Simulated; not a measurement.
## Hf2N: strain energy, fitted

Hf2N, P4_2/mnm, a = 5.352 Å, c = 3.262 Å. The structure is a Materials Project entry; whether it is the stable form wasn't checked. The program: PBE, PAW, 420 eV, Γ-centred 8×8×12 mesh on 6 atoms, Gaussian smearing 0.10 eV; no spin polarisation. Series: uniaxial strain along c, with a, b and atoms relaxed; x is the strain in per cent. y is the free energy over the unstrained cell, V0 = 15.571 Å³/atom.

```
x (%) y (meV/atom)
 -3.0             ?
 -2.0          7.09
 -1.0          1.74
  0.0          0.00
  1.0          1.62
  2.0          6.38
  3.0         14.06
```

Task: Fit y = c2 x² + c3 x³ to the other rows, turn c2 into a modulus, and predict the missing energy.

Result: Least squares on the rows shown. y = 1.6869 x² − 0.042008 x³. In eV per unit strain² c2 is 16.87; this is Young's modulus along the axis (E = ½ Y V0 ε²): 2 × 16.87 × 160.2 / (15.571) = 347 GPa. The unstrained cell keeps some stress along the strain, worth a slope of -0.04 meV/atom per %, which the form leaves out. At x = -3.0 the fit asked for gives 16.32 meV/atom. The run gave 16.28 meV/atom, so the fit is 0.04 meV/atom too high, a small miss on the scale of the series.

Spin–orbit coupling is left out, which can shift energies with elements as heavy as these.

Wall-clock times with 6 atoms in the input, where recorded: PBE single point, 42 s; PBE cell relaxation (6 runs), 3.1 to 4.1 min each. They ran on one thread of Arm Neoverse V1. The times give a sense of scale, and aren't a controlled comparison. The hosts were shared, and the program was a development build.
